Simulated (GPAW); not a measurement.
# AgI (P4/nmm) in GPAW: convergence with smearing width (eV)

Aim: find how far smearing width (eV) must go before the results for AgI settle, at LDA. This setting moves, with any that are tied to it; all else stays.

All numbers are computed with GPAW 26.7.0; they aren't measurements. Logs are shortened: lines on timing, memory, paths and dates and some standing lists are left out, and cuts for length are marked. The log counts tension as positive stress, the text compression.

**1. The structure**

The structure is tetragonal, space group P4/nmm (No. 129). Conventional cell: a = 4.471 Å, b = 4.471 Å, c = 6.645 Å, α = 90.00°, β = 90.00°, γ = 90.00°. Around I (site symmetry 4mm) lie 4 Ag at 2.91 Å. Ag (site symmetry -4m2) is surrounded by 4 I at 2.91 Å and 4 Ag at 3.16 Å.


**2. With smearing width (eV) 0.5**

File run.py:

```python
from ase import Atoms
from ase.dft.bandgap import bandgap
from ase.io import write
from ase.units import GPa
from gpaw import GPAW, PW

atoms = Atoms(['I', 'I', 'Ag', 'Ag'],
              cell=[[4.47138773, 0.0, 0.0],
                    [0.0, 4.47138773, 0.0],
                    [0.0, 0.0, 6.6454011]],
              scaled_positions=[[0.5, 0.0, 0.27918324],
                                [0.0, 0.5, 0.72081676],
                                [0.5, 0.5, 0.0],
                                [0.0, 0.0, 0.0]],
              pbc=True)

calc = GPAW(mode=PW(600),
            xc='LDA',
            kpts={'size': (4, 4, 3), 'gamma': True},
            occupations={'name': 'methfessel-paxton', 'order': 0, 'width': 0.5},
            nbands=41,
            convergence={'density': 1e-05, 'energy': 1e-05},
            maxiter=100,
            txt='gpaw.txt')
atoms.calc = calc
energy = atoms.get_potential_energy()
forces = atoms.get_forces()
stress = atoms.get_stress()
calc.write('gs.gpw')
write('result.traj', atoms)
print(f'Energy: {energy:.6f} eV')
print('Forces (eV/A):')
print(forces.round(4))
print('Stress (GPa):', (stress / GPa).round(3))
print('Fermi level:', round(calc.get_fermi_level(), 4), 'eV')
print(f'Gap: {bandgap(calc)[0]:.4f} eV, direct: {bandgap(calc, direct=True)[0]:.4f} eV')
```

Potentials or basis: the program's PAW data sets (release 1.2.1) made for this functional, pw.

Command:

```console
OMP_NUM_THREADS=1 python run.py
```

It took 43 s on 1 thread of Arm Neoverse V1, shared host; peak memory 0.22 GiB.

Results:

```
Free energy            : -12.2822 eV
Pressure               : -3.4 GPa
Largest force          : 0.502 eV/Å
Band gap on the k mesh : 1.22 eV, direct
```

**3. With smearing width (eV) 0.3**

Edit run.py of step 2 so:

```diff
@@ -19,3 +19,3 @@
             kpts={'size': (4, 4, 3), 'gamma': True},
-            occupations={'name': 'methfessel-paxton', 'order': 0, 'width': 0.5},
+            occupations={'name': 'methfessel-paxton', 'order': 0, 'width': 0.3},
             nbands=41,
```

Potentials or basis: the program's PAW data sets (release 1.2.1) made for this functional, pw.

Command:

```console
OMP_NUM_THREADS=1 python run.py
```

It took 46 s on 1 thread of Arm Neoverse V1, shared host; peak memory 0.22 GiB.

What came out:

* Free energy: -12.2812 eV
* Pressure: -3.4 GPa
* Largest force: 0.504 eV/Å
* Band gap on the k mesh: 1.22 eV, direct

**4. With smearing width (eV) 0.2**

Edit run.py of step 3 so:

```diff
@@ -19,3 +19,3 @@
             kpts={'size': (4, 4, 3), 'gamma': True},
-            occupations={'name': 'methfessel-paxton', 'order': 0, 'width': 0.3},
+            occupations={'name': 'methfessel-paxton', 'order': 0, 'width': 0.2},
             nbands=41,
```

Command:

```console
OMP_NUM_THREADS=1 python run.py
```

Run time: 44 s. Hardware: 1 thread of Arm Neoverse V1, shared host; peak memory 0.22 GiB.

It converged, with:

```yaml
Free_energy: -12.2812 eV
Pressure: -3.4 GPa
Largest_force: 0.505 eV/Å
Band_gap_on_the_k_mesh: 1.22 eV, direct
```

**5. With smearing width (eV) 0.15**

Edit run.py of step 4 so:

```diff
@@ -19,3 +19,3 @@
             kpts={'size': (4, 4, 3), 'gamma': True},
-            occupations={'name': 'methfessel-paxton', 'order': 0, 'width': 0.2},
+            occupations={'name': 'methfessel-paxton', 'order': 0, 'width': 0.15},
             nbands=41,
```

Command:

```console
OMP_NUM_THREADS=1 python run.py
```

Wall time 43 s (1 thread of Arm Neoverse V1, shared host); peak memory 0.22 GiB.

The run converged. Its results:

```yaml
Free_energy: -12.2812 eV
Pressure: -3.4 GPa
Largest_force: 0.505 eV/Å
Band_gap_on_the_k_mesh: 1.22 eV, direct
```

**6. With smearing width (eV) 0.1**

Edit run.py of step 5 so:

```diff
@@ -19,3 +19,3 @@
             kpts={'size': (4, 4, 3), 'gamma': True},
-            occupations={'name': 'methfessel-paxton', 'order': 0, 'width': 0.15},
+            occupations={'name': 'methfessel-paxton', 'order': 0, 'width': 0.1},
             nbands=41,
```

Potentials or basis: the program's PAW data sets (release 1.2.1) made for this functional, pw.

Command:

```console
OMP_NUM_THREADS=1 python run.py
```

It took 43 s on 1 thread of Arm Neoverse V1, shared host; peak memory 0.22 GiB.

Results (log left out):

- Free energy: -12.2812 eV
- Pressure: -3.4 GPa
- Largest force: 0.505 eV/Å
- Band gap on the k mesh: 1.22 eV, direct

**7. With smearing width (eV) 0.05**

Edit run.py of step 6 so:

```diff
@@ -19,3 +19,3 @@
             kpts={'size': (4, 4, 3), 'gamma': True},
-            occupations={'name': 'methfessel-paxton', 'order': 0, 'width': 0.1},
+            occupations={'name': 'methfessel-paxton', 'order': 0, 'width': 0.05},
             nbands=41,
```

Command:

```console
OMP_NUM_THREADS=1 python run.py
```

Wall time 44 s (1 thread of Arm Neoverse V1, shared host); peak memory 0.22 GiB.

The run converged. Its results:

```yaml
Free_energy: -12.2812 eV
Pressure: -3.4 GPa
Largest_force: 0.505 eV/Å
Band_gap_on_the_k_mesh: 1.22 eV, direct
```

**8. With smearing width (eV) 0.025**

Edit run.py of step 7 so:

```diff
@@ -19,3 +19,3 @@
             kpts={'size': (4, 4, 3), 'gamma': True},
-            occupations={'name': 'methfessel-paxton', 'order': 0, 'width': 0.05},
+            occupations={'name': 'methfessel-paxton', 'order': 0, 'width': 0.025},
             nbands=41,
```

Command:

```console
OMP_NUM_THREADS=1 python run.py
```

It took 44 s on 1 thread of Arm Neoverse V1, shared host; peak memory 0.22 GiB.

Results (log left out):

| Item | Value |
| --- | --- |
| Free energy | -12.2812 eV |
| Pressure | -3.4 GPa |
| Largest force | 0.505 eV/Å |
| Band gap on the k mesh | 1.22 eV, direct |

**9. With smearing width (eV) 0.01**

Edit run.py of step 8 so:

```diff
@@ -19,3 +19,3 @@
             kpts={'size': (4, 4, 3), 'gamma': True},
-            occupations={'name': 'methfessel-paxton', 'order': 0, 'width': 0.025},
+            occupations={'name': 'methfessel-paxton', 'order': 0, 'width': 0.01},
             nbands=41,
```

Potentials or basis: the program's PAW data sets (release 1.2.1) made for this functional, pw.

Command:

```console
OMP_NUM_THREADS=1 python run.py
```

gpaw.txt:

```text
__  _  _
 | _ |_)|_||  |
 |__||  | ||/\| - 26.7.0

Input parameters:
  mode=PW(ecut=600.0),
  convergence={'density': 1e-05, 'energy': 1e-05},
  kpts=MonkhorstPack(size=(4, 4, 3), gamma=True),
  maxiter=100,
  nbands=41,
  occupations=Occupations(name='methfessel-paxton', order=0, width=0.01),
  xc=XC(name='LDA')

Diagonalizing LCAO Hamiltonian
Converting LCAO to pw mode
    .----------.
   /|          |
  / |          |
 *  |          |
 |I |          |
 |  |          |
 |  |          |
 |  |          |
 |  .----------.
 | /  I       /
 |/     Ag   /
 Ag---------*

Atoms  # Å, Bohr magnetons
|   | symbol |        x |        y |        z |    initial magnetic moments |
|---|--------|----------|----------|----------|-----------------------------|
| 0 |      I | 2.235694 | 0.000000 | 1.855285 | ( 0.0000,  0.0000,  0.0000) |
| 1 |      I | 0.000000 | 2.235694 | 4.790116 | ( 0.0000,  0.0000,  0.0000) |
| 2 |     Ag | 2.235694 | 2.235694 | 0.000000 | ( 0.0000,  0.0000,  0.0000) |
| 3 |     Ag | 0.000000 | 0.000000 | 0.000000 | ( 0.0000,  0.0000,  0.0000) |

Unit cell  # Å
| periodic |        x |        y |        z |  lengths |    angles |
|----------|----------|----------|----------|----------|-----------|
|      yes | 4.471388 | 0.000000 | 0.000000 | 4.471388 | 90.000000 |
|      yes | 0.000000 | 4.471388 | 0.000000 | 4.471388 | 90.000000 |
|      yes | 0.000000 | 0.000000 | 6.645401 | 6.645401 | 90.000000 |

Number of symmetries: 8
Symmetry operations  # r_c * U_cc + t_c -> r_c
|   | kind |            matrix            |
|---|------|------------------------------|
| 0 |  E   |  1, 0, 0,  0, 1, 0,  0, 0, 1 |
| 1 |  σ   |  1, 0, 0,  0,-1, 0,  0, 0, 1 |
| 2 |  C2  |  0, 1, 0,  1, 0, 0,  0, 0,-1 |
| 3 |  S4  |  0, 1, 0, -1, 0, 0,  0, 0,-1 |
| 4 |  S4  |  0,-1, 0,  1, 0, 0,  0, 0,-1 |
| 5 |  C2  |  0,-1, 0, -1, 0, 0,  0, 0,-1 |
| 6 |  σ   | -1, 0, 0,  0, 1, 0,  0, 0, 1 |
| 7 |  C2  | -1, 0, 0,  0,-1, 0,  0, 0, 1 |

BZ-sampling:
  Number of BZ points: 48
  Number of IBZ points: 12

  Monkhorst-Pack size: [4, 4, 3]
  Monkhorst-Pack shift: [0.125, 0.125, 0.0]
[... 91 lines left out ...]

eigensolver:
  PPCG
  Converge bands: occupied
  niter=2

density mixing:
  MSR1-Mixer
  Pratt-step length: 0.05
  Maximum mixing coefficient: 0.75
  Old densities: 10
  SVD Regularization: 0.005
  Good broyden scale: 1.0
  Trust region scale: 1.0
  Backstep threshold: 4.0
  History deletion threshold: 6.0
  Fourier metric: weight=20.0, sigma=0.015

occupation numbers:
  Methfessel-Paxton:
    width: 0.0100  # eV
    order: 0

poisson solver:
  ecut: 4800.0  # eV

xc functional:
  name: None

convergence criteria:
[... 6 lines left out ...]
|iter     | |      energy | eigst |  dens |
|---------|-|-------------|-------|-------|
|iter:   1| |  -12.402423 | +0.04 |       |
|iter:   2| |  -12.472343 | -2.02 | -1.59 |
|iter:   3| |  -13.717446 | -1.48 | -1.60 |
|iter:   4| |  -12.315958 | -1.90 | -1.19 |
|iter:   5| |  -12.283575 | -3.31 | -1.94 |
|iter:   6| |  -12.281301 | -4.02 | -2.34 |
|iter:   7| |  -12.281200 | -5.65 | -3.17 |
|iter:   8| |  -12.281201c| -6.82 | -3.89 |
|iter:   9| |  -12.281201c| -8.06c| -4.59 |
|iter:  10| |  -12.281201c| -7.51c| -4.96 |
|iter:  11| |  -12.281201c| -8.52c| -5.38c|

Converged in 11 steps
Energy contributions relative to reference atoms: (reference = -675696.034964)

Energy contributions:
  Kinetic:           3.121145
  Coulomb:          -4.801721
  Zero:              0.096180
  External:          0.000000
  Xc:              -10.696805
  Entropy:           0.000000
  Spinorbit:         0.000000
  ----------------------------
  Free energy:     -12.281201
  Extrapolated:    -12.281201

dipole moment: (-35.873094, -35.873094, -41.209017)  # |e|*Ang

Fermi level: 3.686
Eigenvalues  # (at kpt = [0.000, 0.000, 0.000])
| band index |      eig [eV] | occ [0-2] |
|------------|---------------|-----------|
|          0 |       -51.224 |     2.000 |
|        ... |               |           |
|         16 |         0.031 |     2.000 |
|         17 |         0.264 |     2.000 |
|         18 |         0.722 |     2.000 |
|         19 |         1.225 |     2.000 |
|         20 |         1.225 |     2.000 |
|         21 |         2.154 |     2.000 |
[... 8 lines left out ...]
|         30 |        11.222 |     0.000 |
|         31 |        11.827 |     0.000 |
|        ... |               |           |
|         40 |        15.234 |     0.000 |

Gap: 1.216 eV
Transition (v -> c):
  (s=0, k=0, n=23, [0.00, 0.00, 0.00]) -> (s=0, k=0, n=24, [0.00, 0.00, 0.00])
No difference between direct/indirect transitions

Forces  # eV/Ang
|       x |       y |        z |
|---------|---------|----------|
| 0.00000 | 0.00000 | -0.50459 |  # I    0
| 0.00000 | 0.00000 |  0.50459 |  # I    1
| 0.00000 | 0.00000 |  0.00000 |  # Ag   2
| 0.00000 | 0.00000 |  0.00000 |  # Ag   3

Stress tensor  # eV/Ang^3
|        x |        y |        z |
|----------|----------|----------|
| 0.021381 | 0.000000 | 0.000000 |
| 0.000000 | 0.021381 | 0.000000 |
| 0.000000 | 0.000000 | 0.020393 |

# Writing to gs.gpw (mode='')
```

stdout:

```text
Energy: -12.281201 eV
Forces (eV/A):
[[ 0.      0.     -0.5046]
 [ 0.      0.      0.5046]
 [ 0.      0.      0.    ]
 [ 0.      0.      0.    ]]
Stress (GPa): [3.426 3.426 3.267 0.    0.    0.   ]
Fermi level: 3.6858 eV
Gap: 1.2162 eV, direct: 1.2162 eV
```

Run time: 45 s. Hardware: 1 thread of Arm Neoverse V1, shared host; peak memory 0.22 GiB.

Results:

```yaml
Free_energy: -12.2812 eV
Pressure: -3.4 GPa
Largest_force: 0.505 eV/Å
Band_gap_on_the_k_mesh: 1.22 eV, direct
```

**10. Result**

| smearing width (eV) | energy less the tightest run, at zero smearing (meV/atom) | largest force (eV/Å) | SCF cycles | CPU time (s) | peak memory (GiB) |
| --- | --- | --- | --- | --- | --- |
| 0.5 | 0.50 | 0.502 | 11 | 43 | 0.22 |
| 0.3 | 0.02 | 0.504 | 11 | 46 | 0.22 |
| 0.2 | 0.00 | 0.505 | 11 | 44 | 0.22 |
| 0.15 | 0.00 | 0.505 | 11 | 43 | 0.22 |
| 0.1 | 0.00 | 0.505 | 11 | 43 | 0.22 |
| 0.05 | 0.00 | 0.505 | 11 | 44 | 0.22 |
| 0.025 | 0.00 | 0.505 | 11 | 44 | 0.22 |
| 0.01 | 0.00 | 0.505 | 11 | 45 | 0.22 |

Against the tightest run, the energy stays within 1 meV/atom from 0.5 on; the largest force stays within 0.005 eV/Å from 0.5 on. The tightest run that finished is the yardstick and may itself not be fully converged.

Caveats: spin-orbit coupling is left out, which moves the levels of the heavy elements.
